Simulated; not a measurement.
## rocksalt-structured RbBr

**What was measured.** A cell as deposited of cubic RbBr (space group Fm-3m), temperature not stated, from the Crystallography Open Database (1969, doi:10.1177/000271625731300103), has a = 6.877 Å and 40.65 Å³/atom.

The computed numbers are results of PBE, scalar-relativistic (no spin polarisation) in a plane-wave PAW code at 420 eV, Γ-centred 8×8×8 mesh, 0.05 eV Gaussian smearing; PAW files: the program's generated set soft_2.

```
CELL_PARAMETERS angstrom
0.00000 3.50834 3.50834
3.50834 0.00000 3.50834
3.50834 3.50834 0.00000
ATOMIC_POSITIONS crystal
Rb 0.50000 0.50000 0.50000
Br 0.00000 0.00000 0.00000
```

The start was a prototype's sites filled with these elements; the Crystallography Open Database holds the compound in this structure.

The geometry was relaxed with PBE and stays fixed; the gap of the first row includes a band path, the others are on their meshes. A negative pressure means that the level wants a smaller cell.

```
level  k-mesh  gap (eV)  P (GPa)  rough cost (core-min)
  PBE   8×8×8      4.19      0.0                      –
```

Task: Give the gap and the pressure for PBEsol (8×8×8).

Result: Gap 4.06 eV, pressure -0.9 GPa; cost of the order of 2.7 core-seconds.

Task: What do the gap and the pressure become under r²SCAN (8×8×8, 500 eV)?

Result: Gap 4.79 eV, pressure -0.5 GPa; cost of the order of 7 core-seconds.

Task: Give the gap and the pressure for HSE06 (4×4×4).

Result: Gap 5.34 eV, pressure -0.2 GPa; cost roughly 20 core-seconds.

Task: And under PBE with spin–orbit coupling (8×8×8): gap, pressure?

Result: Gap 4.03 eV, pressure 0.0 GPa; cost roughly 16 core-seconds.

Task: What do the gap and the pressure become under LDA (8×8×8)?

Result: Gap 3.79 eV, pressure -1.9 GPa; cost of the order of 2.6 core-seconds.

**Reading the ladder.**

To first order a pressure P at this geometry moves the equilibrium volume by ΔV/V ≈ P/B0, with B0 = 11.8 GPa from PBE's equation of state: r²SCAN −0.50/11.8 = −4.2 %, about 41.4 Å³/atom; PBEsol −0.85/11.8 = −7.2 %, about 40.1 Å³/atom; HSE06 −0.21/11.8 = −1.8 %, about 42.4 Å³/atom (from 43.18). These are estimates, not relaxations, and those over 6 % overshoot where the cell shrinks, since it stiffens.

The pressures rise from LDA over PBEsol to PBE. The gradient terms favour an uneven density and so weaken the binding; PBEsol's are smaller than PBE's, and LDA has none.

Spin–orbit coupling narrows the gap on the mesh by 0.16 eV: it mixes and splits the levels near the band edges, and the outer parts move into the gap.

HSE06 widens the gap from 4.19 to 5.34 eV (meshes differ): its quarter of short-range exact exchange removes part of the self-interaction that holds occupied states too high in PBE.

**Against experiment.** PBE gives 7.017 Å and 43.18 Å³/atom, +6.2 % in volume (+2.0 % in length) from the database's cell. PBE usually overestimates volumes, but by less than this. The static lattice also lacks zero-point motion and thermal expansion, roughly 2.4 to 6.1 % in volume at 300 K (room temperature assumed) by Grüneisen's rule, γ·3k_BT/(B0·V0) with γ of 1 to 2.5, so its own overestimate is larger than the figure. The database's entry may also be off.

Semilocal functionals underestimate band gaps, commonly by a third or more.

The hybrid's mesh is coarser. The hybrid's pressure is less tightly converged. Pressures are a third of the stress tensor's trace; costs are rough, on shared cores (Arm Neoverse V1).
